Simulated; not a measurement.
A plane-wave DFT run (scalar-relativistic PAW potentials unless the input names others): input and command.

```yaml
crystal:
  lattice:
    - [4.0681048834, 0.0, 0.0]
    - [0.0, 4.0681048834, 0.0]
    - [0.0, 0.0, 4.0681048834]
  atoms:
    - { symbol: Ti, position: [0.5, 0.5, 0.5], spin: 1.37 }
    - { symbol: Cd, position: [0.0, 0.0, 0.0] }
    - { symbol: O, position: [0.0, 0.0, 0.5] }
    - { symbol: O, position: [0.5, 0.0, 0.0] }
    - { symbol: O, position: [0.0, 0.5, 0.0] }
basis:
  ecutwfc: 420
kpoints:
  mp_grid: { grid: [10, 10, 10] }
hamiltonian:
  xc: pbe
scf:
  occupations: { method: gaussian, width: 0.1 }
  mixing: { algorithm: broyden, beta: 1.0, ndim: 1, preconditioner: none }
  max_iter: 50
output:
  forces: true
  eigenvalues: true
  stress: true
magnetization:
  spin_polarized: true
```

```bash
dft run input.yaml --threads 1 --pin off --max-ram 2560MiB --backend cpu --events-out ev --progress --plain --runs-dir out
```

Abridged log:
```
Basis set: ecut = 420 eV, 1357 PW (Γ), exchange–correlation on 60×60×60 points (8 copies of the dense FFT grid, shifted against one another)
Bands: 31, of which v1, the nominal top of the filled ones, is band 25 counted from 1 (24 counted from 0)
Symmetry: 48 space group operations
k-points: 56 of 1000
SCF iter   1: F=—  HF=-12451.117959 eV  |F-HF|=—  |Δ(HF+E_count)|=         —  Δρ=4.28e-2 (↑4.28e-2 ↓3.67e-2) dr2=3.14e0  dr2_m=4.97e-2  M=0.935 μB ∫|m|=1.590 μB  β_m=1.00  ethr=3.10e-3  ⟨swp⟩=4.9  Hψ=11325  notcnv=0
Mixer restart at iter 1: flushing history
SCF iter   2: F=—  HF=-12455.347429 eV  |F-HF|=—  |Δ(HF+E_count)|=    4.23e0  Δρ=9.72e-2 (↑9.72e-2 ↓9.02e-2) dr2=2.19e1  dr2_m=1.79e-1  M=1.692 μB ∫|m|=1.941 μB  β_m=1.00  ethr=3.10e-3  ⟨swp⟩=3.6  Hψ=9307  notcnv=0  defer=58  κ⁻¹=1.0e0(r=1)
SCF iter   3: F=—  HF=-12450.479397 eV  |F-HF|=—  |Δ(HF+E_count)|=    4.87e0  Δρ=1.41e-2 (↑1.41e-2 ↓7.99e-3) dr2=2.67e-1  dr2_m=1.02e-2  M=1.053 μB ∫|m|=1.723 μB  β_m=1.00  ethr=3.10e-3  ⟨swp⟩=3.1  Hψ=8643  notcnv=0  defer=56  κ⁻¹=1.0e0(r=1)
SCF iter   4: F=—  HF=-12450.471736 eV  |F-HF|=—  |Δ(HF+E_count)|=         —  Δρ=1.23e-2 (↑1.23e-2 ↓7.27e-3) dr2=1.41e-1  dr2_m=1.46e-2  M=1.128 μB ∫|m|=1.861 μB  β_m=1.00  ethr=5.33e-4  ⟨swp⟩=2.4  Hψ=7421  notcnv=0  defer=56
Mixer restart at iter 4: flushing history
SCF iter   5: F=—  HF=-12450.492885 eV  |F-HF|=—  |Δ(HF+E_count)|=   2.11e-2  Δρ=1.13e-2 (↑1.13e-2 ↓8.19e-3) dr2=1.71e-1  dr2_m=6.48e-3  M=1.154 μB ∫|m|=1.767 μB  β_m=1.00  ethr=2.81e-4  ⟨swp⟩=3.0  Hψ=7788  notcnv=0  defer=56  κ⁻¹=1.0e0(r=1)
SCF iter   6: F=—  HF=-12450.428842 eV  |F-HF|=—  |Δ(HF+E_count)|=   6.40e-2  Δρ=2.14e-3 (↑2.14e-3 ↓1.81e-3) dr2=8.37e-3  dr2_m=3.13e-4  M=1.123 μB ∫|m|=1.808 μB  β_m=1.00  ethr=2.81e-4  ⟨swp⟩=2.0  Hψ=7325  notcnv=0  defer=56  κ⁻¹=1.0e0(r=1)
SCF iter   7: F=—  HF=-12450.432230 eV  |F-HF|=—  |Δ(HF+E_count)|=   3.39e-3  Δρ=4.40e-3 (↑4.40e-3 ↓2.95e-3) dr2=3.00e-2  dr2_m=1.21e-3  M=1.177 μB ∫|m|=1.810 μB  β_m=1.00  ethr=1.67e-5  ⟨swp⟩=2.0  Hψ=7184  notcnv=0  defer=56  κ⁻¹=1.0e0(r=1)
SCF iter   8: F=—  HF=-12450.427851 eV  |F-HF|=—  |Δ(HF+E_count)|=   4.38e-3  Δρ=7.29e-4 (↑7.29e-4 ↓3.64e-4) dr2=5.71e-4  dr2_m=5.00e-5  M=1.143 μB ∫|m|=1.800 μB  β_m=1.00  ethr=1.67e-5  ⟨swp⟩=2.0  Hψ=7040  notcnv=0  defer=56  κ⁻¹=1.0e0(r=1)
   ...
SCF iter  11: F=—  HF=-12450.427769 eV  |F-HF|=—  |Δ(HF+E_count)|=   9.27e-6  Δρ=1.69e-4 (↑1.24e-4 ↓1.69e-4) dr2=3.58e-5  dr2_m=1.17e-6  M=1.146 μB ∫|m|=1.797 μB  β_m=1.00  ethr=5.37e-8  ⟨swp⟩=2.0  Hψ=5979  notcnv=0  defer=56  κ⁻¹=1.0e0(r=1)
SCF iter  12: F=—  HF=-12450.427761 eV  |F-HF|=—  |Δ(HF+E_count)|=   7.86e-6  Δρ=3.30e-5 (↑3.30e-5 ↓3.24e-5) dr2=1.72e-6  dr2_m=1.97e-7  M=1.146 μB ∫|m|=1.797 μB  β_m=1.00  ethr=5.37e-8  ⟨swp⟩=2.0  Hψ=5735  notcnv=0  defer=56  κ⁻¹=1.0e0(r=1)
SCF iter  13: F=—  HF=-12450.427762 eV  |F-HF|=—  |Δ(HF+E_count)|=   1.09e-6  Δρ=6.95e-5 (↑6.95e-5 ↓5.14e-5) dr2=8.05e-6  dr2_m=2.75e-7  M=1.147 μB ∫|m|=1.797 μB  β_m=1.00  ethr=3.44e-9  ⟨swp⟩=2.0  Hψ=6299  notcnv=0  defer=56  κ⁻¹=1.0e0(r=1)
SCF iter  14: F=—  HF=-12450.427761 eV  |F-HF|=—  |Δ(HF+E_count)|=   1.28e-6  Δρ=1.64e-5 (↑1.05e-5 ↓1.64e-5) dr2=1.85e-7  dr2_m=5.12e-8  M=1.146 μB ∫|m|=1.797 μB  β_m=1.00  ethr=3.44e-9  ⟨swp⟩=2.0  Hψ=6321  notcnv=0  defer=56  κ⁻¹=1.0e0(r=1)
SCF iter  15: F=—  HF=-12450.427761 eV  |F-HF|=—  |Δ(HF+E_count)|=   4.89e-8  Δρ=1.45e-5 (↑1.45e-5 ↓1.31e-5) dr2=3.89e-7  dr2_m=1.89e-9  M=1.146 μB ∫|m|=1.797 μB  β_m=1.00  ethr=3.71e-10  ⟨swp⟩=2.0  Hψ=6344  notcnv=0  defer=56  κ⁻¹=1.0e0(r=1)
SCF iter  16: F=—  HF=-12450.427761 eV  |F-HF|=—  |Δ(HF+E_count)|=   9.86e-8  Δρ=4.37e-6 (↑4.37e-6 ↓4.15e-6) dr2=2.80e-8  dr2_m=5.32e-9  M=1.146 μB ∫|m|=1.797 μB  β_m=1.00  ethr=3.71e-10  ⟨swp⟩=2.0  Hψ=6268  notcnv=0  defer=56  κ⁻¹=1.0e0(r=1)
SCF iter  17: F=—  HF=-12450.427761 eV  |F-HF|=—  |Δ(HF+E_count)|=   3.75e-9  Δρ=4.22e-6 (↑4.22e-6 ↓1.78e-6) dr2=1.81e-8  dr2_m=2.16e-9  M=1.146 μB ∫|m|=1.797 μB  β_m=1.00  ethr=5.60e-11  ⟨swp⟩=2.0  Hψ=5811  notcnv=0  defer=56  κ⁻¹=1.0e0(r=1)
SCF iter  18: F=-12450.427761 eV  HF=-12450.427761 eV  |F-HF|=4.01e-9  |Δ(HF+E_count)|=   2.70e-9  Δρ=1.80e-6 (↑1.80e-6 ↓1.23e-6) dr2=4.52e-9  dr2_m=7.91e-11  M=1.146 μB ∫|m|=1.797 μB  ethr=3.62e-11  ⟨swp⟩=3.8  Hψ=10719  notcnv=0
SCF 1 converged in 18 iterations: F = -12450.427761 eV  dr2 = 4.52e-9
this state was not tested for a lower state beside it, because the mixer in use, unlike msr1, does not test its closes by its own steps (another_mixer; see scf.mixing.algorithm and scf.lower_state_search)
SCF converged after 18 iterations
Magnetization: 1.1462 μB (25.5731 up, 24.4269 down)
Absolute magnetization: 1.7966 μB (∫|ρ↑−ρ↓|, with the PAW one-centre terms)
Spin contamination: 0.1350 ħ² per cell (⟨S²⟩ above its minimum at these occupations)
Per-site moments (μB) at R_I (Å): [(1.29497147, 1.18659112), (-0.01464234, 0.83904663), (-0.09632740, 0.83904663), (-0.09632740, 0.83904663), (-0.09632740, 0.83904663)]
Free energy (F): -12450.427761 eV
Harris-Foulkes:  -12450.427761 eV  (|F-HF|=4.01e-9)
Internal energy: -12450.400553 eV  (E = F + TS)
E sigma→0 (E₀):  -12450.414157 eV
Entropy (-TS):   -0.027208 eV (-5.442 meV/atom)
Fermi energy:    9.447006 eV
--- Forces (eV/Å), atoms counted from 1 ---
  atom   1  Ti     0.00000000     0.00000000     0.00000000
  atom   2  Cd     0.00000000     0.00000000     0.00000000
  atom   3  O      0.00000000     0.00000000     0.00000000
  atom   4  O      0.00000000     0.00000000     0.00000000
  atom   5  O      0.00000000     0.00000000     0.00000000
--- Stress (GPa, compression-positive) ---
       -0.030994       0.000000       0.000000
        0.000000      -0.030994       0.000000
        0.000000       0.000000      -0.030994
  P = ⅓ Tr σ = -0.0310 GPa (-0.310 kbar)
```

One setting here is unusual or wrong in general: mixing far too strong (scf.mixing: not typed → {"algorithm": "broyden", "beta": 1.0, "ndim": 1, "preconditioner": "none"}). For this cell it did little harm to the result: the run converged in 18 SCF iterations with an energy at zero smearing within 0.01 meV/atom of the reference's, pressure -0.03 GPa, largest force 0.000 eV/Å, no gap on the mesh. A reference run on usual settings, whose relaxation ended at this geometry, converged, and the end of its own relaxation has pressure -0.03 GPa, largest force 0.000 eV/Å, no gap on the mesh.

The run took 33 s on 1 thread of Arm Neoverse V1 (shared host), peak memory 0.45 GiB.